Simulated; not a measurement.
Starting structure of a cell relaxation (symmetry kept):

```
Ca Pd
1.0
     0.00000    3.83964    3.83964
     3.83964    0.00000    3.83964
     3.83964    3.83964    0.00000
Ca Pd
2 4
Direct
  0.75000 0.75000 0.75000
  0.50000 0.50000 0.50000
  0.12500 0.62500 0.12500
  0.12500 0.12500 0.62500
  0.62500 0.12500 0.12500
  0.12500 0.12500 0.12500
```

Method: DFT PBE, scalar-relativistic, plane waves, PAW.

Cutoff 420 eV; k points 8×8×8 on the computed 6-atom cell (Γ-centred); Gaussian smearing, width 0.10 eV; no spin polarisation.

Q: What does it relax to?

A: The volume increases by 0.45 Å³/atom to 19.32 Å³/atom, and the energy falls by 3.2 meV/atom. Final structure:
```cif
data_structure
_symmetry_space_group_name_H-M 'Fd-3m:1'
_symmetry_Int_Tables_number 227
_cell_length_a 7.7404
_cell_length_b 7.7404
_cell_length_c 7.7404
_cell_angle_alpha 90.000
_cell_angle_beta 90.000
_cell_angle_gamma 90.000
_cell_volume 463.76
loop_
_atom_site_label
_atom_site_type_symbol
_atom_site_symmetry_multiplicity
_atom_site_Wyckoff_symbol
_atom_site_fract_x
_atom_site_fract_y
_atom_site_fract_z
_atom_site_occupancy
Ca1 Ca 8 a 0.25000 0.25000 0.25000 1
Pd1 Pd 16 d 0.37500 0.62500 0.37500 1
```

Course of the relaxation (steps run on the plane waves of an earlier cell, and the basis is chosen afresh near the end, so energy and pressure can step there; trial steps that raised the energy were taken back; energies are free energies):

| step | E − E_final (meV/atom) | P (GPa) | V (Å³/atom) |
| --- | --- | --- | --- |
| 1 | 3.2 | 2.35 | 18.87 |
| 2 | 1.4 | -1.32 | 19.61 |
| 3 | 0.1 | -0.06 | 19.34 |
| 4 | 0.1 | 0.00 | 19.32 |
| 5 | 0.0 | -0.01 | 19.32 |

Timing: the PBE cell relaxation behind this (6 atoms in its input) took 56 s on one thread (processor not recorded). The program was a development build.
